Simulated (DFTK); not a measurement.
Set up this calculation in DFTK 0.8.2, as the native input.

```yaml
Task: relaxation of cell and atoms
Functional: PBE
Potentials_or_basis: dojo.nc.sr.pbe.v0_4_1.standard.upf (PBE)
Cutoff: 571 eV
k_mesh: 6 × 6 × 3
Occupations: fermi-dirac, width 0.05 eV
Spin: no spin polarisation
Target_pressure: 30 GPa
Valence_electrons: Si 4
SCF_tolerance_on_the_density: 1e-06
Kinetic_blow-up_at_the_cutoff_BlowupCHV: yes
Most_ionic_steps: 30
Gradient_tolerance: 0.0002 Ha/bohr
```

The system is Si.

```
Si
1.0
     3.83132    0.00000    0.00000
    -1.91566    3.31802    0.00000
     0.00000    0.00000    6.33262
Si
4
Direct
  0.66667 0.33333 0.93699
  0.33333 0.66667 0.43699
  0.66667 0.33333 0.56301
  0.33333 0.66667 0.06301
```

This isn't the form of Si at room conditions, which is diamond.

The input as run:

run.jl

```julia
using DFTK
using PseudoPotentialData
using Unitful, UnitfulAtomic
using LinearAlgebra, Printf
include("save.jl")
disable_threading()

# lattice vectors are the columns
lattice = austrip(1u"Å") * [  3.8313174605  -1.9156587303            0.0;
                      0.0   3.3180182508            0.0;
                      0.0            0.0   6.3326220002]
symbols   = [:Si, :Si, :Si, :Si]
positions = [[0.6666666667, 0.3333333333, 0.9369905],
             [0.3333333333, 0.6666666667, 0.4369905],
             [0.6666666667, 0.3333333333, 0.5630095],
             [0.3333333333, 0.6666666667, 0.0630095]]
pseudopotentials = PseudoFamily("dojo.nc.sr.pbe.v0_4_1.standard.upf")
elements = Dict(s => ElementPsp(s, pseudopotentials) for s in unique(symbols))
atoms    = [elements[s] for s in symbols]

build_model(lattice, positions; symmetries=true) =
    model_DFT(lattice, atoms, positions;
              functionals=PBE(),
              temperature=austrip(0.05u"eV"),
              smearing=Smearing.FermiDirac(),
              kinetic_blowup=BlowupCHV(),
              symmetries)
Ecut  = 21.0  # hartree
kgrid = [6, 6, 3]
tol   = 1e-6
to_GPa = ustrip(uconvert(u"GPa", 1u"hartree/bohr^3"))

model0 = build_model(lattice, positions)
model  = model0
basis0 = PlaneWaveBasis(model; Ecut, kgrid)
display(basis0)
results["steps"] = []
previous = Ref{Any}(nothing)
n = 4
w = 3sqrt(n)  # weight of the strain variables
pressure = 30.0 / to_GPa  # target
unpack(x) = (DFTK.voigt_strain_to_full(x[3n+1:end] / w) * lattice, [lattice \ x[3i-2:3i] for i in 1:n])

function energy_gradient(x)
    cell, pos = unpack(x)
    model = build_model(cell, pos; symmetries=model0.symmetries)
    basis = PlaneWaveBasis(model; Ecut, kgrid, basis0.fft_size)
    ρ0 = isnothing(previous[]) ? guess_density(basis) : previous[].ρ * previous[].basis.dvol / basis.dvol
    scfres = self_consistent_field(basis;
                                   tol,
                                   ρ=ρ0,
                                   nbandsalg=AdaptiveBands(model; n_bands_converge=13),
                                   callback=identity)
    previous[] = scfres
    forces = compute_forces_cart(scfres)
    G = -vcat([lattice' \ (cell' * f) for f in forces]...)
    stress = compute_stresses_cart(scfres)
    σ = (stress + pressure * I) / DFTK.voigt_strain_to_full(x[3n+1:end] / w)'
    G = vcat(G, model.unit_cell_volume * DFTK.full_stress_to_voigt((σ + σ') / 2) / w)
    @printf "step %3d  F = %.8f Ha  max force = %.5f eV/Å  p = %8.4f GPa  V = %.4f Å^3  SCF %d\n" length(results["steps"]) scfres.energies.total ustrip(auconvert(u"eV/Å", maximum(norm, forces))) (-tr(stress) / 3 * to_GPa) ustrip(auconvert(u"Å^3", model.unit_cell_volume)) scfres.n_iter
    push!(results["steps"], Dict("total" => scfres.energies.total, "cell" => rows(eachcol(cell)), "frac" => rows(pos), "forces" => rows(forces), "n_iter" => scfres.n_iter, "stress" => rows(eachrow(stress))))
    scfres.energies.total + pressure * model.unit_cell_volume, G
end

x0 = vcat([lattice * p for p in positions]..., zeros(6))
gtol = 2e-4
function bfgs(x; maxsteps, maxmove=0.3)
    H = Matrix(0.3I, length(x), length(x))  # start Hessian, hartree/bohr^2
    _, g = energy_gradient(x)
    for step in 1:maxsteps
        maximum(abs, g) < gtol && return x, true
        λ, V = eigen(Symmetric(H))
        dx = -V * ((V' * g) ./ abs.(λ))
        dx *= min(1, maxmove / maximum(abs, dx))
        x += dx
        _, gnew = energy_gradient(x)
        dg, Hdx = gnew - g, H * dx
        H += dg * dg' / dot(dg, dx) - Hdx * Hdx' / dot(dx, Hdx)
        g = gnew
    end
    x, maximum(abs, g) < gtol
end
x, relaxed = bfgs(x0; maxsteps=30)
println(relaxed ? "Gradient converged" : "Stopped without reaching the gradient tolerance")
scfres = previous[]
cell, pos = unpack(x)
println("Final lattice vectors (Å)")
display(round.(ustrip.(auconvert.(u"Å", cell')); digits=6))
println("Final reduced positions")
foreach((s, p) -> println(s, "  ", round.(p; digits=6)), symbols, pos)
results["relaxed"] = relaxed
display(scfres.energies)
@printf "Fermi level: %.6f eV\n" ustrip(auconvert(u"eV", something(scfres.εF, NaN)))
forces = compute_forces_cart(scfres)
println("Forces (eV/Å)")
for (s, f) in zip(symbols, forces)
    @printf "%-3s %12.6f %12.6f %12.6f\n" s ustrip.(auconvert.(u"eV/Å", f))...
end
stress = compute_stresses_cart(scfres)
println("Stress (GPa)")
display(round.(stress * to_GPa; digits=4))
println("Levels at the first k-point (eV): ", round.(ustrip.(auconvert.(u"eV", scfres.eigenvalues[1][1:scfres.n_bands_converge])); digits=4))
save_scf!(scfres; forces, stress)
```

Potentials or basis: dojo.nc.sr.pbe.v0_4_1.standard.upf (PBE).

Run with:

```bash
$ julia --threads=1 run.jl  # save.jl only writes the numbers to a file and isn't shown; printed stress counts tension as positive; times include loading and compiling
```

Results of the run:

```
Relaxed volume                         : 16.43 Å³/atom
Relaxed cell                           : a = 3.573 Å, b = 3.573 Å, c = 5.946 Å, α = 90.00°, β = 90.00°, γ = 120.00°
Space group after relaxing (to 0.05 Å) : P6_3/mmc (No. 194)
Pressure after relaxing                : 30.0 GPa
Band gap on the k mesh                 : none (metal or under the smearing width)
```

Caveat: the volume moved by over 15 %.

Run time: 3.4 min on 1 thread of Intel(R) Xeon(R) 6975P-C (Granite Rapids), with other jobs on the host, peak memory 1.7 GiB.
